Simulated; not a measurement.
Crystal: VS2.

```
CELL_PARAMETERS angstrom
3.26967 0.00000 0.00000
-1.63483 2.83161 0.00000
0.00000 0.00000 5.93307
ATOMIC_POSITIONS crystal
V 0.00000 0.00000 0.00000
S 0.33333 0.66667 0.23938
S 0.66667 0.33333 0.76062
```

The cell is a database's computed one.

- Program: an electronic-structure code
- Task: relaxation of cell and atoms
- Functional: PBEsol
- Dispersion: D4
- Potentials or basis: built-in PAW
- Cutoff: 420 eV (not typed: the program's choice for these potentials)
- k mesh: 9 × 9 × 5
- Occupations: fermi-dirac, width 0.05 eV
- Spin: collinear spin, ferromagnetic start
- Starting moments: [2.0, 0.0, 0.0] μB

At the start: volume 18.31 Å³/atom.

How do energy, volume and symmetry change on relaxing?

It ends after 8 steps and the volume is 15.46 Å³/atom (-15.6 %); space group P-3m1 (No. 164, to 0.05 Å); moment 0.00 μB per cell.

Step by step:
```tsv
step	energy change (eV)	largest force (eV/Å)	volume (Å³)
1	0.0000	0.0517	54.93
2	-0.1797	0.4799	48.58
3	-0.2055	0.2150	46.14
4	-0.2119	0.0216	46.45
5	-0.2120	0.0060	46.33
6	-0.2109	0.0055	46.33
7	-0.2109	0.0000	46.38
8	-0.2109	0.0000	46.38
```

Final structure:
```yaml
crystal:
  lattice:
    - [3.10989, 0.00000, 0.00000]
    - [-1.55495, 2.69325, 0.00000]
    - [0.00000, 0.00000, 5.53745]
  atoms:
    - { symbol: V, position: [0.00000, 0.00000, 0.00000] }
    - { symbol: S, position: [0.33333, 0.66667, 0.26420] }
    - { symbol: S, position: [0.66667, 0.33333, 0.73580] }
```

Caveat: the volume moved by over 15 %; the plane-wave basis is chosen anew once the cell has moved, so the energies of steps on either side of that aren't comparable; the PAW data sets come from PBE, with cores solved anew for the run's functional, which leaves a small shift of forces and pressure; the starting moments weren't kept.

Run time: the PBEsol+D4 cell relaxation behind this (3 atoms in its input) needed 22 s of wall time on 2 threads of Intel Xeon Platinum 8488C (Sapphire Rapids), with a peak memory of 0.48 GiB. Command: `dft run input.yaml --threads 2 --pin off --max-ram 5632MiB --backend cpu --events-out ev --progress --plain --runs-dir out`. The host was shared, so the time is rough. The program was a development build.
